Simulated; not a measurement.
# TiNi: response to uniaxial strain along c

The task here is to estimate one member of a computed series from the others.

Computed with an electronic-structure code (DFT PBEsol, scalar-relativistic, plane waves, PAW, unless a step's input says otherwise).

2 further runs of the same task are left out: 2 set aside as unsound or not needed.

### The structure to begin with

It takes space group Pm-3m (No. 221, cubic). The conventional cell has a = 2.971 Å, b = 2.971 Å, c = 2.971 Å, α = 90.00°, β = 90.00°, γ = 90.00°. Ti (site symmetry m-3m) is surrounded by 8 Ni at 2.57 Å. Ni (site symmetry m-3m) has 8 Ti at 2.57 Å in its first shell of neighbours.

As a file:

```cif
data_structure
_symmetry_space_group_name_H-M 'P 1'
_symmetry_Int_Tables_number 1
_cell_length_a 2.9709
_cell_length_b 2.9709
_cell_length_c 2.9709
_cell_angle_alpha 90.000
_cell_angle_beta 90.000
_cell_angle_gamma 90.000
_cell_volume 26.22
loop_
_atom_site_label
_atom_site_type_symbol
_atom_site_fract_x
_atom_site_fract_y
_atom_site_fract_z
_atom_site_occupancy
Ti1 Ti 0.50000 0.50000 0.50000 1
Ni1 Ni 0.00000 0.00000 0.00000 1
```

It is the result of an earlier relaxation at this level (volume 13.11 Å³/atom; gap on the mesh: none (metal)).

The unstrained cell was computed beforehand with the same settings: E(σ→0) = -8279.6045 eV for 2 atoms, gap none (metal).

Set-up of the first run:

Contents of input.yaml:

```yaml
crystal:
  lattice:
    - [2.9820117734, 0.0, 0.0]
    - [0.0, 2.9820117734, 0.0]
    - [0.0, 0.0, 2.9263079421]
  atoms:
    - { symbol: Ti, position: [0.5, 0.5, 0.5] }
    - { symbol: Ni, position: [0.0, 0.0, 0.0] }
basis:
  ecutwfc: 420
kpoints:
  mp_grid: { grid: [18, 18, 18] }
hamiltonian:
  xc: pbesol
scf:
  occupations: { method: gaussian, width: 0.1 }
output:
  forces: true
  stress: true
  eigenvalues: true
relax:
  adjacent_minimum: "off"
  f_tol: 0.008
  max_steps: 40
  cell: { stress_tol: 0.015, fix: [c, angles] }
```

Command:

```
$ dft run input.yaml --threads 1 --pin off --max-ram 2560MiB --backend cpu --events-out ev --progress --plain --runs-dir out
```

Steps of the session up to this table: The cell strained by -1.5 %; Strain +1.5 %; The cell strained by -3.0 %; At +3.0 %; The cell strained by -4.5 %; At +4.5 %.

One of the session's tables, all rows but one given; the rest of the session is left out.

Lengths are those of the vectors of the cell that was run; stresses in GPa:

```
strain (%)  ΔE (meV/atom)  a (Å)  b (Å)  c (Å)
      -4.5            3.9  3.034  3.034  2.837
      -3.0              ?      ?      ?      ?
      -1.5            0.4  2.990  2.990  2.926
      +0.0            0.0  2.971  2.971  2.971
      +1.5            0.2  2.949  2.949  3.015
      +3.0            0.9  2.929  2.929  3.060
      +4.5            2.8  2.909  2.909  3.105
```

**Question.** Estimate the row for strain (%) = -3.0.

Worked estimate for «ΔE (meV/atom)». A straight line through the neighbours (-4.5, 3.9) and (-1.5, 0.4) gives 3.9 + (0.4 − 3.9) × (-3.0 + 4.5) / (-1.5 + 4.5) = 2.1; a parabola fitted to 3 rows on both sides gives 1.7.

The run gave: ΔE (meV/atom): 2.2; a (Å): 3.011; b (Å): 3.011; c (Å): 2.882. In «ΔE (meV/atom)» the line misses by -0.1 and the parabola by -0.5.

ΔE is over the unstrained cell. Stress in GPa, positive in compression, on the Cartesian axes of the input. 

To keep in mind: The final runs have no spin polarisation, so a magnetic state may lie lower. Warnings in the runs' records: seeded moment not kept.

Wall-clock times with 2 atoms in the input: PBEsol single point, 4 s; PBEsol cell relaxation (7 runs), 32 to 89 s each. They ran on one thread of various Arm Neoverse and Intel Xeon processors. This isn't a like-for-like benchmark. The hosts were shared with other jobs. The program was a development build.
